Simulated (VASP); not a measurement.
# IrO2 (P4_2/mnm) in VASP: a series of runs, part 2 of 2

VASP 6.6.1.

**3. Density of states, PBE**

The COD entry that gives the cell may itself be a prediction, so a difference from it is no test against experiment.

Contents of POSCAR:

```
IrO2                                    
1.0
    4.4837704648      0.0000000000      0.0000000000
   -0.0000000000      4.4837704648      0.0000000000
    0.0000000000      0.0000000000      3.1637946960
  Ir              O             
     2     4
Direct
     0.0000000000000000    0.0000000000000000    0.0000000000000000
     0.5000000000000000    0.5000000000000000    0.5000000000000000
     0.3088508816894303    0.3088508816894303    0.0000000000000000
     0.1911491183105698    0.8088508816894302    0.5000000000000000
     0.6911491183105698    0.6911491183105698    0.0000000000000000
     0.8088508816894302    0.1911491183105698    0.5000000000000000
```

Contents of INCAR.step1:

```
  PREC = Accurate
  ENCUT = 520
  EDIFF = 1E-7
  ISMEAR = 1
  SIGMA = 0.1
  LREAL = False
  LASPH = True
  NELM = 80
  ALGO = Normal
  ISIF = 2
  LWAVE = False
  LCHARG = True
  LMAXMIX = 4
  GGA = PE
  NBANDS = 30
  KPAR = 4
```

Contents of KPOINTS.step1:

```
Automatic mesh
0
Gamma
  8 8 12
```

Contents of INCAR.step2:

```
  PREC = Accurate
  ENCUT = 520
  EDIFF = 1E-7
  ISMEAR = -5
  SIGMA = 0.1
  LREAL = False
  LASPH = True
  NELM = 80
  ALGO = Normal
  ISIF = 2
  LWAVE = False
  LCHARG = False
  LMAXMIX = 4
  GGA = PE
  LORBIT = 10
  NBANDS = 30
  KPAR = 4
  NEDOS = 1001
  ICHARG = 11
```

Contents of KPOINTS.step2:

```
Automatic mesh
0
Gamma
  12 12 18
```

Potentials or basis: VASP PAW PBE potentials, release 64 (Ir, O).

Run with:

```bash
> cat potpaw_PBE.64/Ir/POTCAR potpaw_PBE.64/O/POTCAR > POTCAR
> cp INCAR.step1 INCAR
> cp KPOINTS.step1 KPOINTS
> mpirun -np 4 vasp_std > vasp.out
> cp INCAR.step2 INCAR
> cp KPOINTS.step2 KPOINTS
> mpirun -np 4 vasp_std > vasp.out
```

OUTCAR:

```text
PREC = Accurate
   ENCUT = 520
   EDIFF = 1E-7
   ISMEAR = -5
   LREAL = False
   LASPH = True
   NELM = 80
   ISIF = 2
   GGA = PE
   LORBIT = 10
   ICHARG = 11

 ion  position               nearest neighbor table
   1  0.000  0.000  0.000-   3 1.96   5 1.96   4 1.99   6 1.99   4 1.99   6 1.99
   2  0.500  0.500  0.500-   4 1.96   6 1.96   5 1.99   3 1.99   3 1.99   5 1.99
   3  0.309  0.309  0.000-   1 1.96   2 1.99   2 1.99
   4  0.191  0.809  0.500-   2 1.96   1 1.99   1 1.99
   5  0.691  0.691  0.000-   1 1.96   2 1.99   2 1.99
   6  0.809  0.191  0.500-   2 1.96   1 1.99   1 1.99

  LATTYP: Found a simple tetragonal cell.
 ALAT       =     4.4837704648
 C/A-ratio  =     0.7056103163

  Lattice vectors:

 A1 = (   4.4837704648,   0.0000000000,   0.0000000000)
 A2 = (   0.0000000000,   4.4837704648,   0.0000000000)
 A3 = (   0.0000000000,   0.0000000000,   3.1637946960)

Analysis of symmetry for initial positions (statically):
[... 200 lines left out ...]
      6      -3.3807      2.00000
[... 781 lines left out ...]
     29      15.5928      0.00000
     30      16.3447      0.00000

 [... further k-points ...]

------------------------ aborting loop because EDIFF is reached ----------------------------------------

  FORCE on cell =-STRESS in cart. coord.  units (eV):
  Direction    XX          YY          ZZ          XY          YZ          ZX
  --------------------------------------------------------------------------------------
  -------------------------------------------------------------------------------------
  Total        3.6068256      3.6068256      4.2923915     -0.0000000      0.0000000      0.0000000
  in kB       90.8532973     90.8532973    108.1221998     -0.0000000      0.0000000      0.0000000
  external PRESSURE =      96.6095981 kB  Pullay stress =       0.0000000 kB

 VOLUME and BASIS-vectors are now :
 -----------------------------------------------------------------------------
  energy-cutoff  :      520.00
  volume of cell :       63.61
      direct lattice vectors                 reciprocal lattice vectors
     4.483770465  0.000000000  0.000000000     0.223026582  0.000000000  0.000000000
     0.000000000  4.483770465  0.000000000     0.000000000  0.223026582  0.000000000
     0.000000000  0.000000000  3.163794696     0.000000000  0.000000000  0.316076135

 POSITION                                       TOTAL-FORCE (eV/Angst)
 -----------------------------------------------------------------------------------
      0.00000      0.00000      0.00000         0.000000      0.000000     -0.000000
      2.24189      2.24189      1.58190         0.000000      0.000000     -0.000000
      1.38482      1.38482      0.00000        -0.038159     -0.038159      0.000000
      0.85707      3.62670      1.58190         0.038159     -0.038159     -0.000000
      3.09895      3.09895      0.00000         0.038159      0.038159     -0.000000
      3.62670      0.85707      1.58190        -0.038159      0.038159     -0.000000
 -----------------------------------------------------------------------------------
    total drift:                                0.000000      0.000000      0.000000

  FREE ENERGIE OF THE ION-ELECTRON SYSTEM (eV)
  ---------------------------------------------------
  free  energy   TOTEN  =       -42.2001617544 eV

  energy  without entropy=      -42.2001617544  energy(sigma->0) =      -42.20016175

 total charge

# of ion       s       p       d       tot
------------------------------------------
    1        0.630   0.843   6.893   8.366
    2        0.630   0.843   6.893   8.366
    3        1.554   3.463   0.000   5.017
    4        1.554   3.463   0.000   5.017
    5        1.554   3.463   0.000   5.017
    6        1.554   3.463   0.000   5.017
--------------------------------------------------
tot          7.477  15.538  13.786  36.800
```

OSZICAR.step1:

```text
N       E                     dE             d eps       ncg     rms          rms(c)
DAV:   1     0.437967559471E+03    0.43797E+03   -0.21098E+04  6308   0.140E+03
DAV:   2    -0.809565504800E+01   -0.44606E+03   -0.42294E+03  6390   0.398E+02
DAV:   3    -0.489103468682E+02   -0.40815E+02   -0.39220E+02  7682   0.132E+02
DAV:   4    -0.500913912114E+02   -0.11810E+01   -0.11754E+01  7492   0.243E+01
DAV:   5    -0.501172485662E+02   -0.25857E-01   -0.25841E-01  7754   0.334E+00    0.512E+01
DAV:   6    -0.429188016027E+02    0.71984E+01   -0.28612E+01  9658   0.529E+01    0.229E+01
DAV:   7    -0.423115875446E+02    0.60721E+00   -0.36922E+00  9626   0.246E+01    0.154E+01
DAV:   8    -0.422099507295E+02    0.10164E+00   -0.44746E-01  9316   0.678E+00    0.821E-01
DAV:   9    -0.422047728606E+02    0.51779E-02   -0.27317E-02  6828   0.109E+00    0.421E-01
DAV:  10    -0.422034711329E+02    0.13017E-02   -0.81701E-03  7414   0.925E-01    0.218E-01
DAV:  11    -0.422034292290E+02    0.41904E-04   -0.51494E-04  9578   0.260E-01    0.962E-02
DAV:  12    -0.422034375287E+02   -0.82997E-05   -0.71217E-05  8864   0.101E-01    0.110E-02
DAV:  13    -0.422034377479E+02   -0.21924E-06   -0.52383E-06  7242   0.160E-02    0.435E-03
DAV:  14    -0.422034376496E+02    0.98328E-07   -0.39219E-07  6858   0.690E-03
   1 F= -.42203438E+02 E0= -.42203808E+02  d E =0.110981E-02
```

It took 45 s on 4 MPI ranks of Intel Xeon 6975P-C (Granite Rapids), shared host; peak memory 0.49 GiB.

Results:

```
Valence electrons inside the program's atomic spheres : Ir 8.37; O 5.02
```

Levels at points of the mesh, in eV from the Fermi level:
```
           k point  band 19  band 20  band 21  band 22  band 23  band 24
(0.00, 0.00, 0.00)    -2.37    -2.32    -2.20     0.79     1.25     4.22
(0.50, 0.00, 0.00)    -1.31    -1.31    -0.30    -0.30     3.63     3.63
(0.50, 0.50, 0.00)    -2.41    -2.41     0.20     0.20     2.56     2.56
(0.00, 0.00, 0.50)    -0.69    -0.69     0.27     0.27     2.29     2.29
(0.50, 0.00, 0.50)    -1.82    -1.82     0.54     0.54     1.16     1.16
(0.50, 0.50, 0.50)    -1.23    -1.23    -0.48    -0.48     2.24     2.24
```

States per cell in windows of 1 eV (zero at the Fermi level; states under -8 eV left out):
```tsv
from (eV)	total	Ir1_d	Ir2_d	O3_p	O4_p	O5_p	O6_p
-8.0	4.08	0.69	0.69	0.44	0.44	0.44	0.44
-7.0	3.00	0.37	0.37	0.35	0.35	0.35	0.35
-6.0	4.88	0.56	0.56	0.63	0.63	0.63	0.63
-5.0	3.89	0.42	0.42	0.53	0.53	0.53	0.53
-4.0	2.62	0.18	0.18	0.40	0.40	0.40	0.40
-3.0	1.99	0.63	0.63	0.12	0.12	0.12	0.12
-2.0	6.06	2.19	2.19	0.25	0.25	0.25	0.25
-1.0	2.29	0.65	0.65	0.17	0.17	0.17	0.17
0.0	2.02	0.58	0.58	0.16	0.16	0.16	0.16
1.0	1.36	0.48	0.48	0.04	0.04	0.04	0.04
2.0	2.12	0.64	0.64	0.11	0.11	0.11	0.11
3.0	2.73	0.76	0.76	0.21	0.21	0.21	0.21
4.0	1.74	0.46	0.46	0.15	0.15	0.15	0.15
5.0	0.28	0.04	0.04	0.02	0.02	0.02	0.02
6.0	0.31	0.01	0.01	0.02	0.02	0.02	0.02
7.0	0.58	0.02	0.02	0.04	0.04	0.04	0.04
```

Caveat: tetrahedron occupations give inexact forces and stress in metals. The run has no spin-orbit coupling, so splittings on Ir are missing.
